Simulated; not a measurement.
Write the native input for the program that does the following.

* Task: electric field gradients
* Functional: HSE06
* Potentials or basis: built-in PAW
* Cutoff: 420 eV
* Density cutoff: 1680 eV
* k mesh: 4 × 4 × 4
* Occupations: methfessel-paxton, width 0.15 eV
* Spin: collinear spin, zero start
* Starting moments: [0.0, 0.0, 0.0, 0.0] μB

The system is ThPb3.

```xyz
4
Lattice="4.8550 0.0000 0.0000 0.0000 4.8550 0.0000 0.0000 0.0000 4.8550" Properties=species:S:1:pos:R:3 pbc="T T T"
Th    0.0000    0.0000    0.0000
Pb    2.4275    2.4275    0.0000
Pb    2.4275    0.0000    2.4275
Pb    0.0000    2.4275    2.4275
```

These files were run (other wordings do the same):

input.yaml

```yaml
crystal:
  lattice:
    - [4.855, 0.0, 0.0]
    - [0.0, 4.855, 0.0]
    - [0.0, 0.0, 4.855]
  atoms:
    - { symbol: Th, position: [0.0, 0.0, 0.0] }
    - { symbol: Pb, position: [0.5, 0.5, 0.0] }
    - { symbol: Pb, position: [0.5, 0.0, 0.5] }
    - { symbol: Pb, position: [0.0, 0.5, 0.5] }
hamiltonian:
  xc: hse06
  pseudopotentials: { kind: paw }
kpoints:
  mp_grid: { grid: [4, 4, 4] }
scf:
  occupations: { method: methfessel_paxton, width: 0.15 }
  algorithm: density_mixing
output:
  forces: true
  stress: true
  eigenvalues: true
  efg: {}
magnetization:
  spin_polarized: true
accuracy: high
```

Potentials or basis: built-in PAW.

Command:

```console
$ dft run input.yaml --threads 2 --pin off --max-ram 5120MiB --backend cpu --events-out ev --progress --plain --runs-dir out
```

Results of the run:

```
Pressure               : 1.4 GPa
Band gap on the k mesh : none (metal or under the smearing width)
Net moment             : 0.00 μB per cell
Absolute moment        : 0.00 μB per cell
```

Caveat: the magnetic or orbital state may not be the lowest; spin-orbit coupling is left out, which moves the levels of the heavy elements; the PAW data sets come from PBE, with cores solved anew for the run's functional, which leaves a small shift of forces and pressure; the thresholds are loose for stress.

Run time: 78 s on 2 threads of Arm Neoverse V1, with other jobs on the host, peak memory 1.9 GiB.
